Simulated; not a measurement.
The system is FeSb.

```
Sb Fe
1.0
     4.06000    0.00000    0.00000
    -2.03000    3.51606    0.00000
     0.00000    0.00000    5.13000
Sb Fe
2 2
Cartesian
  2.0300 1.1720 3.8475
  0.0000 2.3440 1.2825
  0.0000 0.0000 2.5650
  0.0000 0.0000 0.0000
```

Base run:

```yaml
Program: an electronic-structure code
Functional: LDA
Potentials_or_basis: all-electron LAPW, scalar-relativistic
Cutoff: 264 eV (chosen from the basis error)
Basis_error_allowed: 0.002 eV/atom
k_mesh: 8 × 8 × 5
Occupations: fermi-dirac, width 0.05 eV
Spin: collinear spin, ferromagnetic start
Starting_moments: "[0.0, 0.0, 3.0, 3.0] μB"
```

Its results: pressure -13.3 GPa; net moment 2.67 μB per cell; site moments Sb -0.07; Fe +1.44 μB.

Question: The run is repeated on the same cell with these changes: functional from LDA to PBEsol. What comes out?

Answer: Pressure -9.1 GPa; net moment 3.00 μB per cell; site moments Sb -0.08; Fe +1.63 μB.

PBEsol binds less tightly than LDA, so the same cell stands under more pressure.

Caveats: only a ferromagnetic start was run, and an antiferromagnetic order may lie lower in energy.

Wall times with 4 atoms in the input: LDA band structure, 35 s; PBEsol band structure, 36 s. They ran on 4 threads of Arm Neoverse V2. This isn't a like-for-like benchmark. The hosts were shared with other jobs. The program was a development build.
